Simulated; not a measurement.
# CaBr2 with sulfur replacing Br: Gradients and hyperfine constants around a point defect

Defect: sulfur replacing Br, neutral cell, 24 atoms; a supercell of CaBr2 (space group Pnnm) built from a computed structure from the Materials Project (it need not be an observed phase), with the ions relaxed around the defect (PBE).

Space group Cm (No. 8); a = 19.1807, b = 8.7315, c = 13.3099 Å, β = 133.94°.

```
site  Wyckoff  site symmetry       x       y       z
 Ca1       2a              m  0.9956  0.0000  0.9989
 Ca2       2a              m  0.9984  0.5000  0.9999
 Ca3       2a              m  0.4982  0.0000  0.4938
 Ca4       2a              m  0.0027  0.0000  0.5032
 Ca5       4b              1  0.7500  0.7531  0.9991
 Ca7       4b              1  0.2505  0.7502  0.4993
   S       2a              m  0.8400  0.0000  0.9857
Br10       2a              m  0.8326  0.5000  0.9686
Br11       2a              m  0.3339  0.0000  0.4671
Br12       2a              m  0.8357  0.0000  0.4708
Br13       2a              m  0.6637  0.0000  0.0295
Br14       2a              m  0.6629  0.5000  0.0265
Br15       2a              m  0.6676  0.5000  0.5314
Br16       2a              m  0.1684  0.5000  0.5338
Br17       4b              1  0.9173  0.7551  0.3003
Br19       4b              1  0.4134  0.7500  0.8009
Br21       4b              1  0.5865  0.7556  0.6970
Br23       4b              1  0.0824  0.7502  0.1989
```

One atom of each set is listed; the run and its k-mesh use a cell of 24 atoms with edges of 10.54, 10.54, 10.54 Å.

Level of theory: DFT, PBE, plane waves and PAW, scalar-relativistic, collinear spin, 420 eV cutoff, Γ-centred 3×3×3 k-points, Fermi–Dirac smearing 0.01 eV. Start moments as typed (μB): 1 on each S, none on the rest.

Conventions: |V_zz| ≥ |V_yy| ≥ |V_xx|, η = (V_xx − V_yy)/V_zz, C_Q = eQV_zz/h.

Moments used: Q(33S) = -69.40 mb; Q(43Ca) = -40.80 mb; Q(79Br) = 308.7 mb.

A_iso = (2μ₀/3) g_e μB g_N μN ρ_s(0)/(2S h), the Fermi-contact part, from the all-electron spin density at the nucleus; none is given for heavy atoms that carry spin.

The last gradient column comes from a run on the pure host: its own cell of 6 atoms at the same lattice, PBE, 5×5×8 k-points, ions relaxed with PBE. Small differences can come from the two k-meshes.

(1) What gradients do the nuclei at and around the defect feel?

Results:

(1) The cell carries 1 unpaired electron (S = 1/2).

```json
{"site": "S", "atoms alike": "1", "distance (Å)": "0.00", "V_zz (10²¹ V/m²)": "28.7", "η": "0.08", "C_Q (MHz)": "-48.1", "V_zz (η) in the pure host": "Br -12.09 (0.51)", "m (μB)": "0.68", "A_iso (MHz)": "0.6 (33S)"}
{"site": "Ca5", "atoms alike": "2", "distance (Å)": "2.84", "V_zz (10²¹ V/m²)": "-1.09", "η": "0.42", "C_Q (MHz)": "1.07", "V_zz (η) in the pure host": "-0.68 (0.45)", "m (μB)": "0.00", "A_iso (MHz)": "2.7 (43Ca)"}
{"site": "Ca1", "atoms alike": "1", "distance (Å)": "2.86", "V_zz (10²¹ V/m²)": "0.71", "η": "0.06", "C_Q (MHz)": "-0.702", "V_zz (η) in the pure host": "-0.68 (0.45)", "m (μB)": "0.00", "A_iso (MHz)": "2.6 (43Ca)"}
{"site": "Br13", "atoms alike": "1", "distance (Å)": "3.81", "V_zz (10²¹ V/m²)": "-11.30", "η": "0.56", "C_Q (MHz)": "-84.3", "V_zz (η) in the pure host": "-12.09 (0.51)", "m (μB)": "0.00", "A_iso (MHz)": "-2.4 (81Br)"}
{"site": "Br17", "atoms alike": "2", "distance (Å)": "3.96", "V_zz (10²¹ V/m²)": "-12.07", "η": "0.47", "C_Q (MHz)": "-90.1", "V_zz (η) in the pure host": "-12.09 (0.51)", "m (μB)": "0.01", "A_iso (MHz)": "13.5 (81Br)"}
{"site": "Br23", "atoms alike": "2", "distance (Å)": "4.01", "V_zz (10²¹ V/m²)": "-11.72", "η": "0.51", "C_Q (MHz)": "-87.5", "V_zz (η) in the pure host": "-12.09 (0.51)", "m (μB)": "0.01", "A_iso (MHz)": "4.6 (81Br)"}
{"site": "Br21", "atoms alike": "2", "distance (Å)": "4.13", "V_zz (10²¹ V/m²)": "-11.83", "η": "0.49", "C_Q (MHz)": "-88.3", "V_zz (η) in the pure host": "-12.09 (0.51)", "m (μB)": "0.01", "A_iso (MHz)": "5.5 (81Br)"}
{"site": "Br19", "atoms alike": "2", "distance (Å)": "4.19", "V_zz (10²¹ V/m²)": "-11.77", "η": "0.53", "C_Q (MHz)": "-87.9", "V_zz (η) in the pure host": "-12.09 (0.51)", "m (μB)": "0.00", "A_iso (MHz)": "0.6 (81Br)"}
{"site": "Br10", "atoms alike": "1", "distance (Å)": "4.37", "V_zz (10²¹ V/m²)": "-11.47", "η": "0.54", "C_Q (MHz)": "-85.6", "V_zz (η) in the pure host": "-12.09 (0.51)", "m (μB)": "0.00", "A_iso (MHz)": "-1.3 (81Br)"}
{"site": "Ca7", "atoms alike": "2", "distance (Å)": "5.85", "V_zz (10²¹ V/m²)": "-0.56", "η": "0.61", "C_Q (MHz)": "0.551", "V_zz (η) in the pure host": "-0.68 (0.45)", "m (μB)": "0.00", "A_iso (MHz)": "0.0 (43Ca)"}
{"site": "Br11", "atoms alike": "1", "distance (Å)": "6.82", "V_zz (10²¹ V/m²)": "-12.22", "η": "0.51", "C_Q (MHz)": "-91.2", "V_zz (η) in the pure host": "-12.09 (0.51)", "m (μB)": "0.00", "A_iso (MHz)": "1.0 (81Br)"}
```

The nearest sites are listed, then the nearest (where missing) and the farthest of each element: 11 of 18 sites, with |V_zz| up to 12.27 on the others.

Against the pure host, among the host's own atoms, the gradient tensor moves most on Br17 at 3.96 Å, by 1.51 along its most changed direction (V_zz from -12.09 to -12.07); on Br11, the farthest listed (6.82 Å), it moves by 0.29. On Ca1 the largest value lies along another axis than in the host, so the two V_zz can't be compared directly.

The impurity has 3 Ca at 2.84–2.86 Å.

The defect repeats with the cell of 24 atoms, so it feels its images. Br10, Ca7 and Br11 lie about as near to a second image as to the first, so V_zz and η there (zeros too) aren't those beside a lone defect. The relaxation keeps the site symmetry m of the start, so the impurity can move only within its mirror plane; a start off the site could end lower. With a gap of 0.8 eV on this mesh, small gradients can still move by 0.1 × 10²¹ V/m² or more as the k-mesh gets denser. Semilocal functionals spread defect spins too far and underestimate core polarisation.

The relaxation (3 steps) took 3.6 min of wall time (14 min of CPU time) and 3.3 GiB at its peak, on 4 threads of Intel Xeon Platinum 8175M CPU @ 2.50GHz (Skylake/Cascade Lake) (x86_64; 4 cores open to the job, memory cap 8.0 GiB, no GPU), a shared host with a load of 0.2 a core.
